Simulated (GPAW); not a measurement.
The system is GaP.

```
Ga P
1.0
     3.84172    0.00000    0.00000
    -1.92086    3.32703    0.00000
     0.00000    0.00000    6.33293
Ga P
2 2
Cartesian
  0.0000 2.2180 0.0003
  1.9209 1.1090 3.1668
  0.0000 2.2180 2.3682
  1.9209 1.1090 5.5346
```

Measurements of this composition are mostly on another form, of space group No. 216.

* Program: GPAW 26.7.0
* Task: relaxation of cell and atoms
* Functional: AM05
* Potentials or basis: PAW data sets generated in the run's folder for this functional
* Cutoff: 600 eV
* Basis: pw
* k mesh: 6 × 6 × 3
* Occupations: fermi-dirac, width 0.05 eV
* Spin: no spin polarisation

At the start: pressure 1.8 GPa; volume 20.24 Å³/atom.

How do energy, volume and symmetry change on relaxing?

Over 3 steps the energy falls by 2.3 meV/atom and the volume is 20.64 Å³/atom (+2.0 %); space group P6_3mc (No. 186, to 0.05 Å).

Step by step:
```
step  energy change (eV)  largest force (eV/Å)  pressure (GPa)  volume (Å³)
   1              0.0000                0.0057            1.81        80.94
   2             -0.0021                0.0021            1.58        81.14
   3             -0.0094                0.0153            0.04        82.56
```

Final structure:
```yaml
crystal:
  lattice:
    - [3.86807, 0.00000, 0.00000]
    - [-1.93403, 3.34984, 0.00000]
    - [0.00000, 0.00000, 6.37144]
  atoms:
    - { symbol: Ga, position: [0.33333, 0.66667, 0.00010] }
    - { symbol: Ga, position: [0.66667, 0.33333, 0.50010] }
    - { symbol: P, position: [0.33333, 0.66667, 0.37390] }
    - { symbol: P, position: [0.66667, 0.33333, 0.87390] }
```

Caveat: the data sets keep Ga 3d, Li 1s and Be 1s frozen, and some such compounds lay over 1.5 % in volume off other programs; the real-space grid changes only in steps as the cell moves; an odd mesh through Γ misses points on the zone boundary, where band edges often lie.

Cost: the AM05 cell relaxation behind this (4 atoms in its input) took 47 s (wall time) on one thread of AMD EPYC 7R13 (Zen 3). The host was shared with other jobs.
